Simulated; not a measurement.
# Ag: equation of state with PBEsol

Crystal: Ag.

```
Ag
1.0
     2.93000    0.00000    0.00000
    -1.46500    2.53745    0.00000
     0.00000    0.00000    4.79000
Ag
2
Cartesian
  1.4650 0.8458 3.5925
  0.0000 1.6916 1.1975
```

This isn't the form of Ag at room conditions, which is fcc.

| Item | Value |
| --- | --- |
| Program | unnamed code |
| Task | equation of state |
| Functional | PBEsol |
| Potentials or basis | PseudoDojo standard |
| Cutoff | 1116 eV |
| Density cutoff | 4463 eV |
| k mesh | 10 × 10 × 6 |
| Occupations | fermi-dirac, width 0.05 eV |
| Spin | no spin polarisation |

```
Equilibrium volume                        : 16.73 Å³/atom (rough: see the caveat)
Bulk modulus at fixed shape and positions : 117 GPa (rough)
```

Energy against volume, from the lowest point:
```
volume (Å³/atom)  energy (meV/atom)
          16.738               0.00
          17.094               2.77
          17.450              10.35
          17.806              22.10
          18.162              37.46
          18.518              55.95
          18.875              77.12
```

All runs of the series together: 19 s on 2 threads of Intel(R) Xeon(R) 6975P-C (Granite Rapids), on a shared host.

Caveat: the minimum lies near or beyond the end of the volumes run; the cell was scaled at fixed shape and fractional positions, which overstates the stiffness of a crystal with free parameters, most of all of layers and chains.
